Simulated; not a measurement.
Equilibrium volume of SiC by functional

```
CELL_PARAMETERS angstrom
0.00000 2.17400 2.17400
2.17400 0.00000 2.17400
2.17400 2.17400 0.00000
ATOMIC_POSITIONS crystal
Si 0.00000 0.00000 0.00000
C 0.75000 0.75000 0.75000
```

The cell is COD entry 1010995, as deposited and not checked against the literature; nothing was relaxed. It is an old determination, and later ones may differ.

All-electron LAPW, scalar-relativistic.

Settings: a Γ-centred 16×16×16 k mesh, Fermi–Dirac smearing of 0.05 eV, basis error target 0.25 meV/atom, no spin polarisation.

With PBE, a Birch–Murnaghan fit over five volumes gives V0 = 10.50 Å³/atom, B0 = 212.2 GPa and B0′ = 3.89. At the listed cell (10.27 Å³/atom) the functionals give these pressures:

| functional | P (GPa) |
| --- | --- |
| PBE | 4.85 |
| LDA | -2.97 |
| PBEsol | 1.30 |
| r²SCAN | 1.38 |

(1) Taking the stiffness at this cell, B = B0 + B0′P = 231.0 GPa, to hold for all functionals, estimate each one's zero-pressure volume for this shape.

(2) A second r²SCAN run at V/V(cell) = 1.04 gives -7.06 GPa. Use both r²SCAN points to improve its estimate.

## Answers

(1) Murnaghan's form from the cell, V0 = V (1 − B0′P/B)^(−1/B0′), gives LDA 10.15, PBEsol 10.33, r²SCAN 10.34 Å³/atom, against 10.50 for PBE; in length, LDA -1.1 %, PBEsol -0.5 %, r²SCAN -0.5 % from PBE. Each functional's own stiffness differs, by 20 to 30 % at times, and the shifts of volume are uncertain by as much.

(2) The mean modulus over that step is −ΔP/Δln V = 215 GPa. A Murnaghan curve with the same B0′ through both points has B0 = 226 GPa and V0 = 10.34 Å³/atom, which confirms the first estimate of 10.34.

Time and hardware: 9 timed runs behind this (inputs of 2 atoms) took 11 to 39 s of wall time each (median 13 s), on one thread of Arm Neoverse V1 (where recorded). Launch command of the longest: `dft run input.yaml --threads 1 --pin off --max-ram 2048MiB --backend cpu --events-out ev --progress --plain --runs-dir out`. Some hosts were shared, so the times are rough. The program was a development build.
